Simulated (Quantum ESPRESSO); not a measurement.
# HfPbO3 (Pm-3m) in Quantum ESPRESSO: notebook

The runs below take HfPbO3 through single point, equation of state, with PBEsol.

Everything below comes from runs of Quantum ESPRESSO 7.5. Logs are shortened: lines on timing, memory, paths and dates and some standing lists are left out, and cuts for length are marked.

**1. Starting point**

It takes space group Pm-3m (No. 221, cubic). Conventional cell: a = 4.155 Å, b = 4.155 Å, c = 4.155 Å, α = 90.00°, β = 90.00°, γ = 90.00°. Around Pb (site symmetry m-3m) lie 12 O at 2.94 Å. Around Hf (site symmetry m-3m) lie 6 O at 2.08 Å. O (site symmetry 4/mmm) has 2 Hf at 2.08 Å as nearest neighbours.

The cell comes from a database or a generator and needn't be the stable form of this composition.

**2. Single point, PBEsol, 13.49 Å³/atom**

pw.in reads:

```
&CONTROL
  calculation = 'scf'
  prefix = 'pwscf'
  outdir = './tmp'
  pseudo_dir = './pseudo'
  tstress = .true.
  disk_io = 'nowf'
/
&SYSTEM
  ibrav = 0
  nat = 5
  ntyp = 3
  ecutwfc = 45
  ecutrho = 360
  nbnd = 31
  occupations = 'smearing'
  smearing = 'fd'
  degauss = 0.00367493
/
&ELECTRONS
  conv_thr = 1d-09
  electron_maxstep = 120
  mixing_beta = 0.5
/
ATOMIC_SPECIES
Pb   207.2000 pb_pbesol_v1.uspp.F.UPF
Hf   178.4900 hf_pbesol_v1.uspp.F.UPF
O     15.9990 o_pbesol_v1.2.uspp.F.UPF
CELL_PARAMETERS angstrom
   4.0706514626    0.0000000000    0.0000000000
   0.0000000000    4.0706514626    0.0000000000
   0.0000000000    0.0000000000    4.0706514626
ATOMIC_POSITIONS crystal
Pb     0.0000000000    0.0000000000    0.0000000000
Hf     0.5000000000    0.5000000000    0.5000000000
O      0.5000000000    0.5000000000    0.0000000000
O      0.5000000000    0.0000000000    0.5000000000
O      0.0000000000    0.5000000000    0.5000000000
K_POINTS automatic
7 7 7 0 0 0
```

Potentials or basis: GBRV 1.5 PBEsol.

On the command line:

```console
$ OMP_NUM_THREADS=1 mpirun -n 2 pw.x -nk 2 -in pw.in > pw.out
```

pw.out:

```text
This program is part of the open-source Quantum ESPRESSO suite
     for quantum simulation of materials; please cite
[... 6 lines left out ...]
     using ibrav=0 with symmetry is DISCOURAGED, use correct ibrav instead

     K-points division:     npool     =       2
     Subspace diagonalization in iterative solution of the eigenvalue problem:
     a serial algorithm will be used

     G-vector sticks info
     --------------------
     sticks:   dense  smooth     PW     G-vecs:    dense   smooth      PW
     Sum        1693     853    249                52515    18613    2969

     Using Slab Decomposition

     bravais-lattice index     =            0
     lattice parameter (alat)  =       7.6924  a.u.
     unit-cell volume          =     455.1854 (a.u.)^3
     number of atoms/cell      =            5
     number of atomic types    =            3
     number of electrons       =        44.00
     number of Kohn-Sham states=           31
     kinetic-energy cutoff     =      45.0000  Ry
     charge density cutoff     =     360.0000  Ry
     scf convergence threshold =      1.0E-09
     mixing beta               =       0.5000
     number of iterations used =            8  plain     mixing
     Exchange-correlation= SLA  PW   PSX  PSC
                           (   1   4  10   8   0   0   0)

     celldm(1)=   7.692416  celldm(2)=   0.000000  celldm(3)=   0.000000
     celldm(4)=   0.000000  celldm(5)=   0.000000  celldm(6)=   0.000000

     crystal axes: (cart. coord. in units of alat)
               a(1) = (   1.000000   0.000000   0.000000 )
               a(2) = (   0.000000   1.000000   0.000000 )
               a(3) = (   0.000000   0.000000   1.000000 )

     reciprocal axes: (cart. coord. in units 2 pi/alat)
               b(1) = (  1.000000  0.000000  0.000000 )
               b(2) = (  0.000000  1.000000  0.000000 )
               b(3) = (  0.000000  0.000000  1.000000 )

     PseudoPot. # 1 for Pb read from file:
     pb_pbesol_v1.uspp.F.UPF
     Pseudo is Ultrasoft + core correction, Zval = 14.0
     Generated by new atomic code, or converted to UPF format
     Using radial grid of  899 points,  6 beta functions with:
                l(1) =   0
                l(2) =   0
                l(3) =   1
                l(4) =   1
                l(5) =   2
                l(6) =   2
     Q(r) pseudized with  6 coefficients,  rinner =    1.000   1.000   1.000
                                                       1.000   1.000

     PseudoPot. # 2 for Hf read from file:
     hf_pbesol_v1.uspp.F.UPF
     Pseudo is Ultrasoft + core correction, Zval = 12.0
     Generated by new atomic code, or converted to UPF format
     Using radial grid of  921 points,  8 beta functions with:
                l(1) =   0
                l(2) =   0
                l(3) =   0
                l(4) =   1
                l(5) =   1
                l(6) =   2
                l(7) =   2
                l(8) =   3
     Q(r) pseudized with  6 coefficients,  rinner =    1.200   1.200   1.200
                                                       1.200   1.200   1.200
                                                       1.200

     PseudoPot. # 3 for O  read from file:
     o_pbesol_v1.2.uspp.F.UPF
     Pseudo is Ultrasoft + core correction, Zval =  6.0
     Generated by new atomic code, or converted to UPF format
     Using radial grid of  737 points,  5 beta functions with:
                l(1) =   0
                l(2) =   0
                l(3) =   1
                l(4) =   1
                l(5) =   2
     Q(r) pseudized with  8 coefficients,  rinner =    0.900   0.900   0.900
                                                       0.900   0.900

     atomic species   valence    mass     pseudopotential
     Pb               14.00   207.20000     Pb( 1.00)
     Hf               12.00   178.49000     Hf( 1.00)
     O                 6.00    15.99900     O ( 1.00)

     48 Sym. Ops., with inversion, found

   Cartesian axes

     site n.     atom                  positions (alat units)
         1        Pb     tau(   1) = (   0.0000000   0.0000000   0.0000000  )
         2        Hf     tau(   2) = (   0.5000000   0.5000000   0.5000000  )
         3        O      tau(   3) = (   0.5000000   0.5000000   0.0000000  )
         4        O      tau(   4) = (   0.5000000   0.0000000   0.5000000  )
         5        O      tau(   5) = (   0.0000000   0.5000000   0.5000000  )

     number of k points=    20  Fermi-Dirac smearing, width (Ry)=  0.0037
                       cart. coord. in units 2pi/alat
        k(    1) = (   0.0000000   0.0000000   0.0000000), wk =   0.0058309
        k(    2) = (   0.0000000   0.0000000   0.1428571), wk =   0.0349854
        k(    3) = (   0.0000000   0.0000000   0.2857143), wk =   0.0349854
        k(    4) = (   0.0000000   0.0000000   0.4285714), wk =   0.0349854
        k(    5) = (   0.0000000   0.1428571   0.1428571), wk =   0.0699708
        k(    6) = (   0.0000000   0.1428571   0.2857143), wk =   0.1399417
[... 12 lines left out ...]
        k(   19) = (   0.2857143   0.4285714   0.4285714), wk =   0.1399417
        k(   20) = (   0.4285714   0.4285714   0.4285714), wk =   0.0466472

     Dense  grid:    52515 G-vectors     FFT dimensions: (  48,  48,  48)

     Smooth grid:    18613 G-vectors     FFT dimensions: (  36,  36,  36)

     Check: negative core charge=   -0.000003

     Initial potential from superposition of free atoms

     starting charge      41.9979, renormalised to      44.0000

     negative rho (up, down):  1.324E-01 0.000E+00
     Starting wfcs are   34 randomized atomic wfcs

     Self-consistent Calculation

     iteration #  1     ecut=    45.00 Ry     beta= 0.50
     Davidson diagonalization with overlap
     ethr =  1.00E-02,  avg # of iterations =  3.8

     negative rho (up, down):  1.288E-01 0.000E+00
[... 28 lines left out ...]
     total energy              =    -419.60941861 Ry
     estimated scf accuracy    <       0.00120814 Ry

     iteration #  5     ecut=    45.00 Ry     beta= 0.50
     Davidson diagonalization with overlap
     c_bands:  1 eigenvalues not converged
     ethr =  2.75E-06,  avg # of iterations = 11.6

     negative rho (up, down):  1.332E-01 0.000E+00

     total energy              =    -419.60954412 Ry
     estimated scf accuracy    <       0.00005532 Ry
[... 7 lines left out ...]
     total energy              =    -419.60956389 Ry
     estimated scf accuracy    <       0.00000246 Ry

     iteration #  7     ecut=    45.00 Ry     beta= 0.50
     Davidson diagonalization with overlap
     c_bands:  2 eigenvalues not converged
     ethr =  5.60E-09,  avg # of iterations =  6.1

     negative rho (up, down):  1.333E-01 0.000E+00

     total energy              =    -419.60956546 Ry
     estimated scf accuracy    <       0.00000005 Ry
[... 10 lines left out ...]
     iteration #  9     ecut=    45.00 Ry     beta= 0.50
     Davidson diagonalization with overlap
     ethr =  1.17E-11,  avg # of iterations =  2.9

     negative rho (up, down):  1.333E-01 0.000E+00

     End of self-consistent calculation

          k = 0.0000 0.0000 0.0000 (  2325 PWs)   bands (ev):

   -48.9373 -17.8473 -17.8473 -17.8473  -6.7356  -5.9571  -5.9571  -5.0070
    -5.0070  -5.0070  -4.8635  -4.8635   4.4249   7.6532   7.6532   7.6532
     9.3789   9.3789   9.3789  10.0895  10.0895  10.0895  14.8016  14.8016
    14.8016  17.3654  17.3654  17.3654  19.3812  19.3812  19.8488
[... 129 lines left out ...]
   -48.9355 -18.0084 -18.0081 -18.0081  -5.4701  -5.4413  -5.4413  -4.9742
    -4.9742  -4.4243  -4.3997  -4.3997   4.1468   5.6952   5.6952   6.0938
     6.3788   6.5634   6.5634  10.3522  10.3522  10.3770  15.9541  16.4361
    16.4361  18.6903  18.7354  18.7354  19.8620  21.7388  21.7388

     the Fermi energy is    11.7940 ev

!    total energy              =    -419.60956549 Ry
     estimated scf accuracy    <          2.1E-10 Ry
     smearing contrib. (-TS)   =      -0.00000000 Ry
     internal energy E=F+TS    =    -419.60956549 Ry

     The total energy is F=E-TS. E is the sum of the following terms:
     one-electron contribution =     -59.39932850 Ry
     hartree contribution      =      60.19735734 Ry
     xc contribution           =    -160.22692967 Ry
     ewald contribution        =    -260.18066466 Ry

     convergence has been achieved in   9 iterations

     Computing stress (Cartesian axis) and pressure

     negative rho (up, down):  1.333E-01 0.000E+00
          total   stress  (Ry/bohr**3)                   (kbar)     P=       58.23
   0.00039586   0.00000000   0.00000000           58.23        0.00        0.00
   0.00000000   0.00039586   0.00000000            0.00       58.23        0.00
   0.00000000   0.00000000   0.00039586            0.00        0.00       58.23

=------------------------------------------------------------------------------=
   JOB DONE.
=------------------------------------------------------------------------------=
```

Wall time 28 s (2 MPI ranks of Intel Xeon Platinum 8259CL at 2.50GHz (Skylake/Cascade Lake), shared host); peak memory 0.52 GiB.

Results:

```
Free energy            : -5709.0790 eV
Pressure               : 5.8 GPa
Band gap on the k mesh : 2.83 eV, direct
```

Caveat: spin-orbit coupling is left out, which as a rule narrows the gap of such compounds by several tenths of an eV; an odd mesh through Γ misses points on the zone boundary, where band edges often lie.

**3. Single point, PBEsol, 13.78 Å³/atom**

pw.in: that of step 2 with these lines changed.

```diff
@@ -29,5 +29,5 @@
 CELL_PARAMETERS angstrom
-   4.0706514626    0.0000000000    0.0000000000
-   0.0000000000    4.0706514626    0.0000000000
-   0.0000000000    0.0000000000    4.0706514626
+   4.0993189667    0.0000000000    0.0000000000
+   0.0000000000    4.0993189667    0.0000000000
+   0.0000000000    0.0000000000    4.0993189667
 ATOMIC_POSITIONS crystal
```

Potentials or basis: GBRV 1.5 PBEsol.

On the command line:

```console
$ OMP_NUM_THREADS=1 mpirun -n 2 pw.x -nk 2 -in pw.in > pw.out
```

Wall time 28 s (2 MPI ranks of Intel Xeon Platinum 8259CL at 2.50GHz (Skylake/Cascade Lake), shared host); peak memory 0.52 GiB.

Results (log left out):

- Free energy: -5709.1141 eV
- Pressure: 1.7 GPa
- Band gap on the k mesh: 2.77 eV, indirect (least direct gap 2.81 eV)

Caveat: spin-orbit coupling is left out, which as a rule narrows the gap of such compounds by several tenths of an eV; an odd mesh through Γ misses points on the zone boundary, where band edges often lie.

**4. Single point, PBEsol, 14.06 Å³/atom**

pw.in: that of step 3 with these lines changed.

```diff
@@ -29,5 +29,5 @@
 CELL_PARAMETERS angstrom
-   4.0993189667    0.0000000000    0.0000000000
-   0.0000000000    4.0993189667    0.0000000000
-   0.0000000000    0.0000000000    4.0993189667
+   4.1275910254    0.0000000000    0.0000000000
+   0.0000000000    4.1275910254    0.0000000000
+   0.0000000000    0.0000000000    4.1275910254
 ATOMIC_POSITIONS crystal
```

On the command line:

```console
$ OMP_NUM_THREADS=1 mpirun -n 2 pw.x -nk 2 -in pw.in > pw.out
```

Wall time 28 s (2 MPI ranks of Intel Xeon Platinum 8259CL at 2.50GHz (Skylake/Cascade Lake), shared host); peak memory 0.54 GiB.

The run converged. Its results:

* Free energy: -5709.1144 eV
* Pressure: -2.0 GPa
* Band gap on the k mesh: 2.69 eV, indirect (least direct gap 2.78 eV)

Caveat: spin-orbit coupling is left out, which as a rule narrows the gap of such compounds by several tenths of an eV; an odd mesh through Γ misses points on the zone boundary, where band edges often lie.

**5. Single point, PBEsol, 14.35 Å³/atom**

pw.in: that of step 4 with these lines changed.

```diff
@@ -29,5 +29,5 @@
 CELL_PARAMETERS angstrom
-   4.1275910254    0.0000000000    0.0000000000
-   0.0000000000    4.1275910254    0.0000000000
-   0.0000000000    0.0000000000    4.1275910254
+   4.1554810000    0.0000000000    0.0000000000
+   0.0000000000    4.1554810000    0.0000000000
+   0.0000000000    0.0000000000    4.1554810000
 ATOMIC_POSITIONS crystal
```

On the command line:

```console
$ OMP_NUM_THREADS=1 mpirun -n 2 pw.x -nk 2 -in pw.in > pw.out
```

Run time: 30 s. Hardware: 2 MPI ranks of Intel Xeon Platinum 8259CL at 2.50GHz (Skylake/Cascade Lake), shared host; peak memory 0.54 GiB.

Results (log left out):

```
Free energy            : -5709.0831 eV
Pressure               : -5.3 GPa
Band gap on the k mesh : 2.62 eV, indirect (least direct gap 2.76 eV)
```

Caveat: spin-orbit coupling is left out, which as a rule narrows the gap of such compounds by several tenths of an eV; an odd mesh through Γ misses points on the zone boundary, where band edges often lie.

**6. Single point, PBEsol, 14.64 Å³/atom**

pw.in: that of step 5 with these lines changed.

```diff
@@ -29,5 +29,5 @@
 CELL_PARAMETERS angstrom
-   4.1554810000    0.0000000000    0.0000000000
-   0.0000000000    4.1554810000    0.0000000000
-   0.0000000000    0.0000000000    4.1554810000
+   4.1830015437    0.0000000000    0.0000000000
+   0.0000000000    4.1830015437    0.0000000000
+   0.0000000000    0.0000000000    4.1830015437
 ATOMIC_POSITIONS crystal
```

Potentials or basis: GBRV 1.5 PBEsol.

On the command line:

```console
$ OMP_NUM_THREADS=1 mpirun -n 2 pw.x -nk 2 -in pw.in > pw.out
```

Run time: 30 s. Hardware: 2 MPI ranks of Intel Xeon Platinum 8259CL at 2.50GHz (Skylake/Cascade Lake), shared host; peak memory 0.54 GiB.

Results (log left out):

- Free energy: -5709.0237 eV
- Pressure: -8.3 GPa
- Band gap on the k mesh: 2.55 eV, indirect (least direct gap 2.74 eV)

Caveat: spin-orbit coupling is left out, which as a rule narrows the gap of such compounds by several tenths of an eV; an odd mesh through Γ misses points on the zone boundary, where band edges often lie.

**7. Single point, PBEsol, 14.93 Å³/atom**

pw.in: that of step 6 with these lines changed.

```diff
@@ -29,5 +29,5 @@
 CELL_PARAMETERS angstrom
-   4.1830015437    0.0000000000    0.0000000000
-   0.0000000000    4.1830015437    0.0000000000
-   0.0000000000    0.0000000000    4.1830015437
+   4.2101646525    0.0000000000    0.0000000000
+   0.0000000000    4.2101646525    0.0000000000
+   0.0000000000    0.0000000000    4.2101646525
 ATOMIC_POSITIONS crystal
```

On the command line:

```console
$ OMP_NUM_THREADS=1 mpirun -n 2 pw.x -nk 2 -in pw.in > pw.out
```

Run time: 31 s. Hardware: 2 MPI ranks of Intel Xeon Platinum 8259CL at 2.50GHz (Skylake/Cascade Lake), shared host; peak memory 0.56 GiB.

Results (log left out):

```yaml
Free_energy: -5708.9393 eV
Pressure: -10.9 GPa
Band_gap_on_the_k_mesh: 2.48 eV, indirect (least direct gap 2.71 eV)
```

Caveat: spin-orbit coupling is left out, which as a rule narrows the gap of such compounds by several tenths of an eV; an odd mesh through Γ misses points on the zone boundary, where band edges often lie.

**8. Single point, PBEsol, 15.21 Å³/atom**

pw.in: that of step 7 with these lines changed.

```diff
@@ -29,5 +29,5 @@
 CELL_PARAMETERS angstrom
-   4.2101646525    0.0000000000    0.0000000000
-   0.0000000000    4.2101646525    0.0000000000
-   0.0000000000    0.0000000000    4.2101646525
+   4.2369817109    0.0000000000    0.0000000000
+   0.0000000000    4.2369817109    0.0000000000
+   0.0000000000    0.0000000000    4.2369817109
 ATOMIC_POSITIONS crystal
```

On the command line:

```console
$ OMP_NUM_THREADS=1 mpirun -n 2 pw.x -nk 2 -in pw.in > pw.out
```

Run time: 31 s. Hardware: 2 MPI ranks of Intel Xeon Platinum 8259CL at 2.50GHz (Skylake/Cascade Lake), shared host; peak memory 0.56 GiB.

Results (log left out):

```
Free energy            : -5708.8325 eV
Pressure               : -13.3 GPa
Band gap on the k mesh : 2.42 eV, indirect (least direct gap 2.69 eV)
```

Caveat: spin-orbit coupling is left out, which as a rule narrows the gap of such compounds by several tenths of an eV; an odd mesh through Γ misses points on the zone boundary, where band edges often lie.

**9. Equation of state, PBEsol**

Potentials or basis: GBRV 1.5 PBEsol.

No new run: the results of the series are fitted here.

Results:

```
Equilibrium volume                      : 13.92 Å³/atom
Bulk modulus                            : 180 GPa
Pressure derivative of the bulk modulus : 4.4
```

Energy against volume, from the lowest point:
```tsv
volume (Å³/atom)	energy (meV/atom)
13.490	7.08
13.777	0.04
14.064	0.00
14.351	6.26
14.638	18.13
14.925	35.00
15.212	56.37
```

The run has no spin-orbit coupling, so splittings on Hf, Pb are missing.
